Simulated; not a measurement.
# LiAlSiO4: checking a database structure before trusting its electric field gradients

The cell is a COD entry, atoms as given.

```xyz
42
Lattice="6.7660 3.9064 3.0147 -6.7660 3.9064 3.0147 0.0000 -7.8127 3.0147" Properties=species:S:1:pos:R:3 pbc="T T T"
Li   -1.5108    2.2137    2.2737
Li   -1.1617   -2.4153    2.2737
Li    2.6726    0.2016    2.2737
Li    1.5555   -2.2067    6.8147
Li    1.1333    2.4505    6.8147
Li   -2.6888   -0.2438    6.8147
Al   -1.2115    5.2939    5.2836
Al   -3.9789   -3.6962    5.2836
Al    5.1904   -1.5977    5.2836
Al   -2.7430   -0.1338    3.7762
Al    1.4874   -2.3086    3.7762
Al    1.2556    2.4424    3.7762
Si    1.2198   -5.3152    3.7662
Si    3.9932    3.7140    3.7662
Si   -5.2130    1.6013    3.7662
Si    2.7536    0.1269    5.2722
Si   -1.4867    2.3213    5.2722
Si   -1.2669   -2.4481    5.2722
O    -2.0016    1.4464    4.0058
O    -0.2518   -2.4566    4.0058
O     2.2534    1.0102    4.0058
O     2.1307   -1.3732    5.1106
O     0.1238    2.5319    5.1106
O    -2.2546   -1.1587    5.1106
O    -1.8030    1.5729    6.6930
O    -0.4606   -2.3479    6.6930
O     2.2636    0.7750    6.6930
O     1.7973   -1.5710    2.1987
O     0.4618    2.3420    2.1987
O    -2.2592   -0.7710    2.1987
O     4.5942   -2.5936    6.5998
O    -0.0510    5.2755    6.5998
O    -4.5432   -2.6819    6.5998
O    -4.6546    2.5071    2.5290
O     0.1561   -5.2846    2.5290
O     4.4985    2.7775    2.5290
O    -2.1644    3.8053    5.2848
O    -2.2133   -3.7771    5.2848
O     4.3777   -0.0282    5.2848
O     2.1171   -3.9502    3.7667
O     2.3624    3.8085    3.7667
O    -4.4795    0.1416    3.7667
```

Sites (sets of like atoms) are named by element and the number of their first atom in this list.

Method: Kohn–Sham DFT, PBE, plane waves and PAW, scalar-relativistic, 420 eV cutoff, Γ-centred 4×4×4 k-points, Fermi–Dirac smearing 0.02 eV.

Task: Do the atoms and the cell lie near the calculated equilibrium?

Result: Nearly. The largest force is 0.43 eV/Å, on atom 25 (O: 1 Si at 1.64 Å, 1 Al at 1.78 Å, 1 Li at 2.02 Å; also 1 Li at 3.07 Å), and the pressure is 3.1 GPa. Relaxing the atoms is still advisable, since electric field gradients respond to shifts of a few hundredths of an ångström.

Run time: the run behind this (42 atoms in its input) took 2.9 min (wall time) on one thread of Arm Neoverse V2, with a peak memory of 1.2 GiB. The command was `dft run input.yaml --threads 1 --pin off --max-ram 3072MiB --backend cpu --events-out ev --progress --plain --runs-dir out`. The host was shared with other jobs. The program was a development build.
